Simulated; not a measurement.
Runs of the program on LaSi3Ir. It takes space group I4mm (No. 107, tetragonal). Conventional cell: a = 4.278 Å, b = 4.278 Å, c = 9.830 Å, α = 90.00°, β = 90.00°, γ = 90.00°. Around Ir (site symmetry 4mm) lie 5 Si at 2.38 to 2.40 Å. La (site symmetry 4mm) is surrounded by 12 Si at 3.15 to 3.34 Å and 5 Ir at 3.39 Å. Si (site symmetry 4mm) has 1 Ir at 2.40 Å and 4 Si at 2.60 Å as nearest neighbours. Around Si (site symmetry 2mm) lie 2 Ir at 2.38 Å and 2 Si at 2.60 Å.

```csv
level,cutoff (eV),gap on the mesh (eV),pressure (GPa),relaxed volume (Å³/atom)
r2SCAN,500,none,0.0,18.14
LDA,420,none,0.0,17.47
BLYP,420,none,0.0,19.33
revPBE,420,none,0.0,(b)
RPBE,420,none,0.0,(a)
PBEsol,420,none,0.0,17.77
```

Alike in all rows: task relaxation of cell and atoms; potentials or basis built-in PAW; no spin polarisation; cell relaxed; k mesh 9 × 9 × 9; smearing fermi-dirac 0.05 eV.

Estimate the missing entries.

(a) 18.58; (b) 18.50.

Caveats: the plane-wave basis is chosen anew once the cell has moved, so the energies of steps on either side of that aren't comparable; the PAW data sets come from PBE, with cores solved anew for the run's functional, which leaves a small shift of forces and pressure; the magnetic or orbital state may not be the lowest (some runs).

A k mesh can miss the band edges, and the runs leave out spin-orbit coupling on Ir, La.

A gap of «none» marks a metal or a gap under the smearing width.

Runs at the PBE level aren't shown here.

Wall times with 5 atoms in the input: PBEsol cell relaxation, 31 s; LDA cell relaxation, 32 s; RPBE cell relaxation, 36 s; BLYP cell relaxation, 38 s; revPBE cell relaxation, 39 s; r2SCAN cell relaxation, 56 s. They ran on 2 threads of Intel Xeon 6975P-C (Granite Rapids). Each time covers all that its run computed. The hosts were shared, and the program was a development build.
